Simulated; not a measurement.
Density of states of a TiSi cell (a crystal with Si and Ti atoms exchanged, relaxed), per eV and atom, broadened by Gaussian smearing of width 0.1 eV and averaged over bins of 0.4 eV, from 8 eV under the Fermi level at most up to where the solved bands end.

These are results of DFT PBE, scalar-relativistic, plane waves, PAW, not measurements.

Cutoff 420 eV; k points 5×6×6 on the computed 16-atom cell (Γ-centred); Gaussian smearing, width 0.10 eV; no spin polarisation.

```yaml
crystal:
  lattice:
    - [-0.49077, 3.55800, -5.00805]
    - [0.49075, 3.55796, 5.00802]
    - [6.99381, 0.00000, 0.62285]
  atoms:
    - { symbol: Si, position: [0.98024, 0.26778, 0.53564] }
    - { symbol: Ti, position: [0.45985, 0.78820, 0.68898] }
    - { symbol: Ti, position: [0.06652, 0.67240, 0.31578] }
    - { symbol: Ti, position: [0.57562, 0.18150, 0.31578] }
    - { symbol: Ti, position: [0.92446, 0.90368, 0.83791] }
    - { symbol: Ti, position: [0.34435, 0.32356, 0.83791] }
    - { symbol: Ti, position: [0.05212, 0.19590, 0.18766] }
    - { symbol: Ti, position: [0.54989, 0.69813, 0.16872] }
    - { symbol: Ti, position: [0.77461, 0.47339, 0.67159] }
    - { symbol: Si, position: [0.21968, 0.02834, 0.53364] }
    - { symbol: Si, position: [0.37959, 0.45216, 0.45762] }
    - { symbol: Si, position: [0.79586, 0.86843, 0.45762] }
    - { symbol: Si, position: [0.14985, 0.58379, 0.95097] }
    - { symbol: Si, position: [0.66423, 0.09817, 0.95098] }
    - { symbol: Si, position: [0.76338, 0.48465, 0.04136] }
    - { symbol: Si, position: [0.28473, 0.96328, 0.06282] }
```

```
E − E_F (eV) total Ti 3d Si 3p Si 3s Ti 4s
       -7.85  0.143  0.014  0.037  0.069  0.018
       -7.45  0.299  0.038  0.072  0.156  0.024
       -7.05  0.216  0.030  0.053  0.105  0.021
       -6.65  0.314  0.053  0.078  0.143  0.031
       -6.25  0.096  0.018  0.026  0.042  0.007
       -5.85  0.094  0.017  0.025  0.042  0.007
       -5.45  0.135  0.018  0.077  0.011  0.022
       -5.05  0.261  0.036  0.158  0.019  0.037
       -4.65  0.397  0.062  0.243  0.032  0.044
       -4.25  0.417  0.078  0.254  0.033  0.038
       -3.85  0.416  0.097  0.250  0.027  0.028
       -3.45  0.575  0.153  0.345  0.031  0.030
       -3.05  0.622  0.191  0.358  0.029  0.026
       -2.65  0.722  0.281  0.381  0.022  0.018
       -2.25  0.661  0.301  0.309  0.016  0.015
       -1.85  0.693  0.369  0.268  0.016  0.016
       -1.45  0.623  0.426  0.146  0.007  0.016
       -1.05  0.509  0.385  0.083  0.005  0.011
       -0.65  0.718  0.578  0.083  0.007  0.016
       -0.25  0.671  0.558  0.062  0.007  0.013
        0.15  0.625  0.518  0.060  0.008  0.010
```

The columns after the total are the largest Löwdin projections on the valence shells of the potentials, so they needn't add up, and the weight of a shell that a potential lacks goes to other orbitals. The cell has no gap on the mesh.

Cost: 2 runs of about 10 core-minutes in all (earlier runs that led there not counted), on Intel Xeon Processor @ 2.50GHz (Skylake/Cascade Lake) (shared hosts).